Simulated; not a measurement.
Crystal: CoTe2 (Mattagamite).

```
Te Co
1.0
     5.30100    0.00000    0.00000
     0.00000    6.29800    0.00000
     0.00000    0.00000    3.88200
Te Co
4 2
Direct
  0.72000 0.14000 0.50000
  0.78000 0.64000 0.00000
  0.28000 0.86000 0.50000
  0.22000 0.36000 0.00000
  0.50000 0.50000 0.50000
  0.00000 0.00000 0.00000
```

| Property | Result |
| --- | --- |
| Program | unnamed code |
| Task | relaxation of cell and atoms |
| Functional | revPBE |
| Potentials or basis | built-in PAW |
| Cutoff | 420 eV (not typed: the program's choice for these potentials) |
| k mesh | 5 × 4 × 7 |
| Occupations | fermi-dirac, width 0.05 eV |
| Spin | collinear spin, ferromagnetic start |
| Starting moments | [0.0, 0.0, 0.0, 0.0, 2.0, 2.0] μB |

At the start: volume 21.60 Å³/atom.

Problem. How do energy, volume and symmetry change on relaxing?

Solution. It ends after 7 steps and the volume is 22.60 Å³/atom (+4.6 %); space group Pnnm (No. 58, to 0.05 Å); moment 1.61 μB per cell.

The path:
```csv
step,energy change (eV),largest force (eV/Å),volume (Å³)
1,0.0000,0.3128,129.60
2,-0.0766,0.1494,135.52
3,-0.0856,0.0078,135.44
4,-0.0857,0.0068,135.55
5,-0.0876,0.0068,135.55
6,-0.0877,0.0002,135.57
7,-0.0877,0.0002,135.57
```

Final structure:
```xyz
6
Lattice="5.3707 0.0000 0.0000 0.0000 6.3819 0.0000 0.0000 0.0000 3.9554" Properties=species:S:1:pos:R:3 pbc="T T T"
Te    3.9000    0.8739    1.9777
Te    4.1560    4.0649    0.0000
Te    1.4707    5.5080    1.9777
Te    1.2147    2.3170    0.0000
Co    2.6854    3.1910    1.9777
Co    0.0000    0.0000    0.0000
```

Caveat: the plane-wave basis is chosen anew once the cell has moved, so the energies of steps on either side of that aren't comparable; the PAW data sets come from PBE, with cores solved anew for the run's functional, which leaves a small shift of forces and pressure.

The revPBE cell relaxation behind this (6 atoms in its input) needed 2.7 min of wall time on 2 threads of Intel Xeon Platinum 8488C (Sapphire Rapids), with a peak memory of 0.8 GiB. The command was `dft run input.yaml --threads 2 --pin off --max-ram 5632MiB --backend cpu --events-out ev --progress --plain --runs-dir out`. The host was shared, and the program was a development build.
